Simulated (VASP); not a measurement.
Wanted: the native input for a VASP 6.6.1 run.

- Task: single point
- Functional: PBE
- Potentials or basis: VASP PAW PBE potentials, release 64 (Mg, H, O)
- Cutoff: 520 eV
- k mesh: 5 × 5 × 6
- Occupations: fermi-dirac, width 0.02 eV
- Spin: no spin polarisation
- Dipole correction: no
- Further INCAR settings: LREAL = Auto; ALGO = Fast; EDIFF = 1e-07; NBANDS = 37

The structure of MgH2O2 lies in POSCAR:

```
MgH2O2
1.0
    5.3498000000      0.0000000000      0.0000000000
   -2.6749000000      4.6330627052      0.0000000000
    0.0000000000      0.0000000000      4.4014000000
Mg H O
3 6 6
Direct
    0.0000000000      0.0000000000      0.0000000000
    0.3333333333      0.6666666667     -0.0173166998
    0.6666666667      0.3333333333      1.0173166998
    0.2992127110      0.3630766387      0.4496159236
    0.6369233613      0.9361360723      0.4496159236
    0.0638639277      0.7007872890      0.4496159236
    0.7007872890      0.6369233613      0.5503840764
    0.3630766387      0.0638639277      0.5503840764
    0.9361360723      0.2992127110      0.5503840764
    0.3305669909      0.3360828563      0.2376801811
    0.6639171437      0.9944841346      0.2376801811
    0.0055158654      0.6694330091      0.2376801811
    0.6694330091      0.6639171437      0.7623198189
    0.3360828563      0.0055158654      0.7623198189
    0.9944841346      0.3305669909      0.7623198189
```

Measurements of this composition are mostly on another form, of space group No. 164.

The cell isn't the ideal one: ions relaxed at fixed cell.

One way to write it, as run:

INCAR

```
SYSTEM = MgH2O2
PREC = Accurate
ENCUT = 520
EDIFF = 1E-7
ISMEAR = -1
SIGMA = 0.02
LREAL = Auto
LASPH = .True.
NELM = 80
ALGO = Fast
ISIF = 2
LWAVE = .False.
LCHARG = .False.
GGA = PE
NBANDS = 37
```

KPOINTS

```
Automatic mesh
0
Gamma
  5 5 6
  0 0 0
```

Potentials or basis: VASP PAW PBE potentials, release 64 (Mg, H, O).

Run with:

```console
$ cat potpaw_PBE.64/Mg/POTCAR potpaw_PBE.64/H/POTCAR potpaw_PBE.64/O/POTCAR > POTCAR
$ mpirun -np 1 vasp_std > vasp.out
```

It gave:

```
Pressure               : 8.3 GPa
Largest force          : 0.126 eV/Å
Band gap on the k mesh : 5.04 eV, direct
```

Caveat: an odd mesh through Γ misses points on the zone boundary, where band edges often lie.

Run time: 110 s on 1 thread of Intel(R) Xeon(R) 6975P-C (Granite Rapids), with other jobs on the host, peak memory 0.27 GiB.
